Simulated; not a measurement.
CuO (Tenorite):

```
Cu O
1.0
     2.34185   -1.71130    0.00000
     2.34185    1.71130    0.00000
    -0.85003    0.00000    5.05787
Cu O
2 2
Cartesian
  0.7459 -0.8557 2.5289
  1.1709 0.8557 0.0000
  1.7043 0.2793 3.7934
  2.1293 -0.2793 1.2645
```

Base run:

```yaml
Program: an electronic-structure code
Functional: PBEsol
Potentials_or_basis: all-electron LAPW, scalar-relativistic
Cutoff: 406 eV
Density_cutoff: 1625 eV
Basis_error_allowed: 0.002 eV/atom
k_mesh: 10 × 10 × 5
Occupations: fermi-dirac, width 0.05 eV
Spin: no spin polarisation
```

Its results: pressure -2.7 GPa; largest force 0.358 eV/Å.

Q: After a change of settings the same cell gave: pressure -0.5 GPa; largest force 0.239 eV/Å. Which change was it?
A. functional from PBEsol to PBE
B. potentials or basis from all-electron LAPW, scalar-relativistic to all-electron LAPW, non-relativistic
C. potentials or basis from all-electron LAPW, scalar-relativistic to all-electron LAPW, inner shells corrected to Dirac's equation
D. basis error allowed from 0.002 eV/atom to 0.001 eV/atom

A: B.

Caveats: the run has no spin polarisation.

Not every run made on this cell is shown here.

Run times: 8 timed runs behind this (inputs of 4 atoms) needed 24 to 46 s of wall time each (median 42 s), on 2 threads of AMD EPYC 7R13 (Zen 3) or Arm Neoverse V2. For example: PBE band structure, 39 s; PBEsol single point, 46 s. Each time covers all that its run computed. The hosts were shared, and the program was a development build.
